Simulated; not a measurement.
# Ag2O (P-3m1): exact exchange against the cheap answer (a further series), part 2 of 3

How far do hybrid functionals move Ag2O (P-3m1) from its cheap description, and at what price?

unnamed code; DFT at several levels, plane waves, PAW.

### 3 HSE06 + D3(BJ)

The COD entry's cell or inner coordinates are ideal or old and differ from later refinements, so a difference from it is no clean test against experiment.

Contents of input.yaml:

```yaml
crystal:
  lattice:
    - [3.0469915679, 0.0, 0.0]
    - [-1.5234957839, 2.6387721029, 0.0]
    - [0.0, 0.0, 5.0224391998]
  atoms:
    - { symbol: Ag, position: [0.3333333333, 0.6666666667, 0.2914125167] }
    - { symbol: Ag, position: [0.6666666667, 0.3333333333, 0.7085874833] }
    - { symbol: O, position: [0.0, 0.0, 0.0] }
basis:
  ecutwfc: 420
  ecutrho_ratio: 4
kpoints:
  mp_grid: { grid: [6, 6, 4] }
hamiltonian:
  xc: hse06
  dispersion: d3bj
scf:
  occupations: { method: gaussian, width: 0.05 }
  n_extra_bands: 11
output:
  forces: true
  stress: true
  eigenvalues: true
  populations: true
  dos: { projected: true, de: 0.02 }
```

Command:

```
> dft run input.yaml --threads 4 --pin off --max-ram 8192MiB --backend cpu --events-out ev --progress --plain --runs-dir out
```

Standard output:

```text
Warning: output.stress: scf.convergence.dr2_threshold = 1e-7 eV (the SCF's general default) is looser than the 3e-10 eV advised for a printed stress (1e-10 eV for each atom of the cell: 3). What an SCF threshold leaves in a stress goes as its square root, and in the free energy as the threshold itself, and one threshold admits the most on a small cell: of the crystals measured, under no hybrid functional and no lock of the moments, on runs that ended without the residual-converged pass, on stresses that held no estimate of that error, the worst erred by over 100 MPa in a component at 1e-7 eV an atom and by under 5 at 1e-10. Set scf.convergence.dr2_threshold to 3e-10 eV or tighter. The threshold is an SCF's pass mark: one that does not reach it within its budget of iterations ends unconverged, or closes short of it on a stop that the run arms, and scf.convergence.dr2_threshold's page says what that costs each kind of run
Warning: output.stress: scf.exx.energy_threshold = 1e-6 eV is looser than the 3e-8 eV advised for a stress under a hybrid functional (1e-8 eV for each atom of the cell: 3). Every SCF of the exchange loop can meet its threshold on dr2 while the loop round them stops early: no threshold on dr2 bounds what that leaves in the stress. Set scf.exx.energy_threshold to 3e-8 eV or tighter. The threshold is the loop's pass mark: a loop that does not reach it within its budget of cycles ends unconverged, and scf.exx.energy_threshold's page has the law
Warning: RAYON_NUM_THREADS=4 ignored (pool sized by the plan → 4); use --threads N
scf.n_extra_bands = 11 over 22 filled bands (N_el = 44.0): the run solves 33 bands
Engine: dft, aarch64-unknown-linux-gnu
Pseudopotentials: kind: paw
Pseudopotential: Ag, paw, valence charge 19, recommended cutoff 420 eV (normal), Ag.paw
Pseudopotential: O, paw, valence charge 6, recommended cutoff 420 eV (normal), O.paw
Functional definition: HSE06
  parameter a = 0.25
  parameter omega = 0.11/bohr
  exchange = pbe_x - a*pbe_x_sr(omega) + a*exact_x_sr(omega)
  correlation = pbe_c
Crystal: 3 atoms, lattice volume = 40.382 Å³
Basis set: ecut = 420 eV, 785 PW (Γ), exchange–correlation on 48×48×72 points (8 copies of the dense FFT grid, shifted against one another)
Bands: 33, of which v1, the nominal top of the filled ones, is band 22 counted from 1 (21 counted from 0)
Symmetry: 12 space group operations
Space group: P-3m1 (ITA 164), of the structure as read, at distance tolerance 3.4e-5 Å
k-points: 24 of 144
Non-local potential: Ag, projectors of the file, l = 0: 3, l = 1: 2, l = 2: 2, l = 3: 1
Non-local potential: O, projectors of the file, l = 0: 2, l = 1: 2, l = 2: 1
PAW form: soft (Blöchl's): semilocal exchange-correlation on the pseudo side does not see the compensation charge
PAW frozen core: Ag, regenerated for the run's functional, and the local potential with it (the file was generated under x = pbe(κ = 0.804, μ = 0.2195149727645171), c = pbe(β = 0.06672455060314922))
PAW frozen core: O, regenerated for the run's functional, and the local potential with it (the file was generated under x = pbe(κ = 0.804, μ = 0.2195149727645171), c = pbe(β = 0.06672455060314922))
PAW one-centre angular grid: Ag, 590 points (default); XC on 96 Gauss nodes
PAW one-centre angular grid: O, 110 points (default); XC on 96 Gauss nodes
Initial density: superposition of atomic densities (neutral atoms: chi_scale 0, normalization atom), corrected by the library's trained network
Initial wavefunctions: pseudopotential atomic-orbital guess
Functional: x = pbe(κ = 0.804, μ = 0.2195149727645171), c = pbe(β = 0.06672455060314922), warm-up for x = pbe(κ = 0.804, μ = 0.2195149727645171) + 0.25 (exact − pbe) at short range (hse, ω = 0.20786987370883472 Å⁻¹), c = pbe(β = 0.06672455060314922); HSE06 as pw.x's `hse` composes it (authors' and Libxc's form: `xc: wpbeh`)
SCF iter   1: F=—  HF=-15747.384599 eV  |F-HF|=—  |Δ(HF+E_count)|=         —  Δρ=3.79e-3  dr2=8.02e-3  ethr=1.77e-3  ⟨swp⟩=9.5  Hψ=3521  notcnv=0
preconditioner: auto → none  [insulator: Δε(μ)=0.116 eV  Ē_g=17.342 eV  σ=0.050 eV  W_gap=0.53  n_scr=22 (ndim 8)  ℏωp=30.9 eV  f_vac=0.000  D(μ)=1.14/eV (n_scr^D=2)]
SCF iter   2: F=—  HF=-15747.383200 eV  |F-HF|=—  |Δ(HF+E_count)|=   1.40e-3  Δρ=2.03e-3  dr2=1.15e-3  ethr=1.82e-5  ⟨swp⟩=3.6  Hψ=1782  notcnv=0  defer=4
SCF iter   3: F=—  HF=-15747.383000 eV  |F-HF|=—  |Δ(HF+E_count)|=   2.00e-4  Δρ=8.29e-4  dr2=2.33e-4  ethr=2.60e-6  ⟨swp⟩=3.0  Hψ=1532  notcnv=0  defer=1
SCF iter   4: F=—  HF=-15747.382990 eV  |F-HF|=—  |Δ(HF+E_count)|=   9.13e-6  Δρ=3.69e-4  dr2=4.55e-5  ethr=5.28e-7  ⟨swp⟩=2.0  Hψ=1325  notcnv=0
iter 5 solved again at ethr=4.38e-9 eV; its pass at ethr=1.03e-7 eV (dr2=1.93e-6 eV) is discarded
SCF iter   5: F=—  HF=-15747.382989 eV  |F-HF|=—  |Δ(HF+E_count)|=   1.32e-6  Δρ=8.16e-5  dr2=1.95e-6  ethr=4.38e-9  ⟨swp⟩=2.2  Hψ=2652  notcnv=0
SCF iter   6: F=—  HF=-15747.382989 eV  |F-HF|=—  |Δ(HF+E_count)|=   3.68e-8  Δρ=1.05e-5  dr2=2.25e-8  ethr=4.38e-9  ⟨swp⟩=2.1  Hψ=1326  notcnv=0
SCF iter   7: F=—  HF=-15747.382989 eV  |F-HF|=—  |Δ(HF+E_count)|=   1.39e-8  Δρ=2.43e-6  dr2=1.01e-9  ethr=5.10e-11  ⟨swp⟩=3.0  Hψ=1792  notcnv=0
SCF iter   8: F=-15747.382989 eV  HF=-15747.382989 eV  |F-HF|=1.82e-11  |Δ(HF+E_count)|=  3.09e-11  Δρ=4.99e-7  dr2=4.40e-11  ethr=2.31e-12  ⟨swp⟩=3.0  Hψ=1643  notcnv=0
SCF 1 converged in 8 iterations: F = -15747.382989 eV  dr2 = 4.40e-11
Initial density: handed on by an earlier stage of this run
Initial wavefunctions: those handed on with the density
Functional: x = pbe(κ = 0.804, μ = 0.2195149727645171) + 0.25 (exact − pbe) at short range (hse, ω = 0.20786987370883472 Å⁻¹), c = pbe(β = 0.06672455060314922); HSE06 as pw.x's `hse` composes it (authors' and Libxc's form: `xc: wpbeh`)
Exchange kernel: α = 0.2500, screened, ω = 0.2079 Å⁻¹, Wigner–Seitz truncation, v(0) = 1042.7317 eV·Å³, q-mesh 6×6×4, nearest image of the exchange supercell L = 18.28 Å, pair-density grid 15×15×24, without the augmentation charges, whose exchange is taken in its separable form by FFT convolution over the k-point mesh (sized by the pseudopotential files, 18×18×36 at the most), smooth part of the exact exchange by density-matrix convolution
Frozen-core exchange: fock
iter 1 solved again at ethr=2.45e-4 eV; its pass at ethr=1.00e-1 eV (dr2=1.08e-1 eV) is discarded
[... 1 line left out ...]
preconditioner: auto → none  [insulator: Δε(μ)=0.060 eV  Ē_g=19.666 eV  σ=0.050 eV  W_gap=0.57  n_scr=22 (ndim 8)  ℏωp=30.9 eV  f_vac=0.000  D(μ)=2.38/eV (n_scr^D=22)]
[... 6 lines left out ...]
SCF 2 stopped early in 7 iterations: F = -15753.134621 eV  dr2 = 8.56e-7
  Residual-converged pass: ⟨swp⟩=3.0  Hψ=1735  notcnv=0  max |occ|·‖R‖ = 6.6e-6 eV (tolerance 6.7e-6 eV)  dr2=8.52e-7  dr2_onsite=1.02e-7  max |Δocc| = 3.1e-10
hybrid outer 1: dexx = +2.113e-2 eV, tail = 4.16e-5 eV
Exchange kernel: α = 0.2500, screened, ω = 0.2079 Å⁻¹, Wigner–Seitz truncation, v(0) = 1042.7317 eV·Å³, q-mesh 6×6×4, nearest image of the exchange supercell L = 18.28 Å, pair-density grid 15×15×24, without the augmentation charges, whose exchange is taken in its separable form by FFT convolution over the k-point mesh (sized by the pseudopotential files, 18×18×36 at the most), smooth part of the exact exchange by density-matrix convolution
Frozen-core exchange: fock
SCF iter   1: F=—  HF=-15753.134700 eV  |F-HF|=—  |Δ(HF+E_count)|=         —  Δρ=8.86e-5  dr2=3.62e-6  ethr=4.72e-7  ⟨swp⟩=3.8  Hψ=2075  notcnv=0
preconditioner: auto → none  [insulator: Δε(μ)=0.085 eV  Ē_g=19.567 eV  σ=0.050 eV  W_gap=0.72  n_scr=22 (ndim 8)  ℏωp=30.9 eV  f_vac=0.000  D(μ)=2.07/eV (n_scr^D=22)]
SCF iter   2: F=—  HF=-15753.134700 eV  |F-HF|=—  |Δ(HF+E_count)|=   4.64e-7  Δρ=3.77e-5  dr2=4.33e-7  ethr=7.88e-9  ⟨swp⟩=3.0  Hψ=1540  notcnv=0
SCF iter   3: F=—  HF=-15753.134700 eV  |F-HF|=—  |Δ(HF+E_count)|=   7.62e-8  Δρ=3.20e-5  dr2=2.68e-7  ethr=9.26e-10  ⟨swp⟩=3.2  Hψ=1442  notcnv=0
SCF iter   4: F=—  HF=-15753.134700 eV  |F-HF|=—  |Δ(HF+E_count)|=   4.96e-8  Δρ=1.16e-5  dr2=2.30e-8  ethr=5.72e-10  ⟨swp⟩=3.1  Hψ=1401  notcnv=0
SCF iter   5: F=—  HF=-15753.134700 eV  |F-HF|=—  |Δ(HF+E_count)|=   3.26e-9  Δρ=4.35e-6  dr2=2.43e-9  ethr=5.04e-11  ⟨swp⟩=3.4  Hψ=1655  notcnv=0  defer=1
SCF iter   6: F=-15753.134700 eV  HF=-15753.134700 eV  |F-HF|=5.82e-11  |Δ(HF+E_count)|=  1.07e-10  Δρ=1.30e-6  dr2=1.82e-10  ethr=5.23e-12  ⟨swp⟩=3.2  Hψ=1582  notcnv=0  defer=1
SCF 3 converged in 6 iterations: F = -15753.134700 eV  dr2 = 1.82e-10
  Residual-converged pass: ⟨swp⟩=3.0  Hψ=1603  notcnv=0  max |occ|·‖R‖ = 2.7e-7 eV (tolerance 2.7e-7 eV)  dr2=1.84e-10  dr2_onsite=3.75e-11  max |Δocc| = 6.1e-13
hybrid outer 2: dexx = +8.498e-7 eV, tail = 3.29e-8 eV, Δε = 2.52e-3 eV (about 8.94e-5 eV left of the loop's levels), ΔF = 5.38e-2 eV/Å (tail 7.21e-3)
Exchange kernel: α = 0.2500, screened, ω = 0.2079 Å⁻¹, Wigner–Seitz truncation, v(0) = 1042.7317 eV·Å³, q-mesh 6×6×4, nearest image of the exchange supercell L = 18.28 Å, pair-density grid 15×15×24, without the augmentation charges, whose exchange is taken in its separable form by FFT convolution over the k-point mesh (sized by the pseudopotential files, 18×18×36 at the most), smooth part of the exact exchange by density-matrix convolution
Frozen-core exchange: fock
SCF iter   1: F=—  HF=-15753.134700 eV  |F-HF|=—  |Δ(HF+E_count)|=         —  Δρ=5.60e-6  dr2=5.50e-9  ethr=3.73e-10  ⟨swp⟩=4.6  Hψ=1858  notcnv=0
preconditioner: auto → none  [insulator: Δε(μ)=0.086 eV  Ē_g=19.567 eV  σ=0.050 eV  W_gap=0.72  n_scr=22 (ndim 8)  ℏωp=30.9 eV  f_vac=0.000  D(μ)=2.07/eV (n_scr^D=22)]
SCF iter   2: F=—  HF=-15753.134700 eV  |F-HF|=—  |Δ(HF+E_count)|=   1.51e-9  Δρ=4.18e-6  dr2=3.93e-9  ethr=1.02e-11  ⟨swp⟩=3.0  Hψ=1392  notcnv=0  defer=1
SCF iter   3: F=—  HF=-15753.134700 eV  |F-HF|=—  |Δ(HF+E_count)|=  2.76e-10  Δρ=3.02e-6  dr2=3.46e-9  ethr=7.92e-12  ⟨swp⟩=3.1  Hψ=1432  notcnv=0
SCF iter   4: F=-15753.134700 eV  HF=-15753.134700 eV  |F-HF|=3.09e-11  |Δ(HF+E_count)|=  9.42e-10  Δρ=3.84e-7  dr2=4.95e-11  ethr=7.59e-12  ⟨swp⟩=2.8  Hψ=1354  notcnv=0  defer=1
SCF 4 converged in 4 iterations: F = -15753.134700 eV  dr2 = 4.95e-11
  Residual-converged pass: ⟨swp⟩=3.0  Hψ=1641  notcnv=0  max |occ|·‖R‖ = 2.5e-7 eV (tolerance 2.7e-7 eV)  dr2=4.90e-11  dr2_onsite=3.00e-12  max |Δocc| = 3.5e-12
hybrid outer 3: dexx = +5.561e-9 eV, tail = 1.33e-10 eV, Δε = 1.64e-4 eV (about 1.31e-5 eV left of the loop's levels), ΔF = 1.61e-3 eV/Å (tail 3.63e-4)
hybrid SCF converged: 3 outer / 17 inner (+8 warm-up), last move |dexx| = 5.56e-9 eV, tail = 1.33e-10 eV
Stability not checked: this state was not tested for a lower state beside it, because the functional holds exact exchange (a hybrid, or Hartree-Fock), whose exchange loop this test does not read (fock_operator; see scf.lower_state_search)
Free energy (F): -15753.134700 eV
Frozen-core exchange: fock
Harris-Foulkes:  -15753.134700 eV  (|F-HF|=3.09e-11)
Internal energy: -15753.132117 eV  (E = F + TS)
E sigma→0 (E₀):  -15753.133408 eV
Entropy (-TS):   -0.002583 eV (-0.861 meV/atom)
Fermi energy:    14.474445 eV
--- Per-component energies (eV) ---
  E_band       = -580.267202
  E_kinetic    = 1231.722359
  E_local      = -4720.638205  (includes V_loc(G=0)·N_el)
  E_nonlocal   = 211.940483
  E_hartree    = 2120.344537
  E_xc         = -353.438716
  E_vxc        = -445.634844  (∫ρ·V_xc dr)
  E_exx        = -178.404156  (= α·E_x^exact, valence–valence)
  E_paw        = -7880.723967  (= ΣΔE_a)
  E_vpaw       = -741.541037  (= ΣTr[D̂ρ^β])
  E_aug_tail   = 0.002966  (compensation charges beyond the density's cutoff)
  E_ewald      = -6181.246732
  E_disp       = -1.506335  (pairwise vdW)
  E_core_change = -1.184351  (= ΣΔE_core)
  E_smearing   = -0.002583  (= −TS)
  E_closure    = 0.000001  (closes the sum)
  Σ components = -15753.134700   (vs F -15753.134700, Δ=0.00e0)
--- Forces (eV/Å), atoms counted from 1 ---
  atom   1  Ag     0.00000000    -0.00000000    -0.34961819
  atom   2  Ag    -0.00000000     0.00000000     0.34961819
  atom   3  O     -0.00000000     0.00000000     0.00000000
  max |Σ_I F_I| component: 4.63e-18 eV/Å
--- Stress (GPa, compression-positive) ---
        1.536171       0.000000       0.000000
       -0.000000       1.536171      -0.000000
        0.000000      -0.000000      -2.091935
  P = ⅓ Tr σ = 0.3268 GPa (3.268 kbar)
--- Band table (eV; the first three rows and the last of 24) ---
  k-point 0: bands = ["-81.0973", "-81.0748", "-43.3482", "-43.2363", "-43.2363", "-43.1904", "-43.1904", "-43.1799", "-5.1820", "7.5720", "9.3215", "9.3215", "9.6288", "9.7629", "9.7629", "10.4333", "10.6122", "10.6122", "10.7265", "10.7265", "11.5225", "14.5774", "14.5774", "21.6007", "23.0019", "32.4129", "32.4129", "32.4853", "33.7243", "35.9182", "35.9182", "36.0435", "36.2468"]
  k-point 1: bands = ["-81.0970", "-81.0752", "-43.3419", "-43.2358", "-43.2358", "-43.1909", "-43.1909", "-43.1867", "-5.1647", "7.4400", "9.0611", "9.0736", "9.0736", "9.7601", "9.7601", "10.4856", "10.7092", "10.7092", "11.1079", "11.1079", "12.7089", "14.2978", "14.2978", "19.3973", "25.5075", "31.4514", "32.7621", "32.8300", "32.8300", "35.6527", "35.7049", "35.7049", "37.4532"]
  k-point 2: bands = ["-81.0966", "-81.0755", "-43.3349", "-43.2352", "-43.2352", "-43.1941", "-43.1915", "-43.1915", "-5.1474", "7.2932", "8.7447", "8.9154", "8.9154", "9.6989", "9.6989", "10.5691", "10.8279", "10.8279", "11.4914", "11.4914", "13.8551", "13.9642", "13.9642", "17.9248", "28.2752", "28.7733", "33.1581", "33.4043", "33.4043", "34.7545", "35.2759", "35.2759", "37.3892"]
  k-point 23: bands = ["-81.0793", "-81.0793", "-43.3193", "-43.3193", "-43.3008", "-43.2399", "-43.2065", "-43.2065", "-4.5215", "8.0881", "8.0881", "8.2693", "9.0041", "9.7702", "9.7702", "10.8296", "11.3346", "11.3346", "11.9503", "12.4083", "12.4083", "13.7259", "20.0537", "20.0537", "22.8323", "25.8432", "25.8432", "26.4034", "32.4085", "32.4085", "34.7362", "34.7362", "38.3523"]
--- Löwdin populations: 3 sites ---
  site symbol       q [e]
     0     Ag     18.3894
     1     Ag     18.3894
     2      O      6.9782
  spilling = 0.005524 (of n_electrons = 44.000000)
```

Run time: 11 s. Hardware: 4 threads of Arm Neoverse V2, shared host; peak memory 1.2 GiB.

Result: volume 13.461 Å³/atom, pressure 0.33 GPa, metallic.

States per cell in windows of 1 eV (zero at the Fermi level), total and by projection:

| from | to | total | Ag 4d | O 2p | Ag 5s |
| --- | --- | --- | --- | --- | --- |
| -7 | -6 | 3.45 | 1.97 | 1.13 | 0.32 |
| -6 | -5 | 5.22 | 4.31 | 0.73 | 0.13 |
| -5 | -4 | 4.14 | 3.70 | 0.22 | 0.16 |
| -4 | -3 | 6.68 | 6.14 | 0.37 | 0.11 |
| -3 | -2 | 2.55 | 1.82 | 0.57 | 0.10 |
| -2 | -1 | 1.96 | 0.82 | 0.89 | 0.16 |
| -1 | 0 | 2.10 | 0.76 | 1.21 | 0.06 |
| 0 | 1 | 0.39 | 0.10 | 0.19 | 0.08 |
| 1 | 2 | 0.31 | 0.06 | 0.10 | 0.11 |
| 2 | 3 | 0.38 | 0.06 | 0.09 | 0.17 |
| 3 | 4 | 0.59 | 0.07 | 0.08 | 0.31 |
| 4 | 5 | 0.21 | 0.02 | 0.02 | 0.12 |
| 5 | 6 | 0.25 | 0.01 | 0.02 | 0.14 |

The projection uses the shells of the potentials' files: it has no valence p orbitals on Ag, so such weight is missing from the shares.

(Continued in part 3 of 3.)
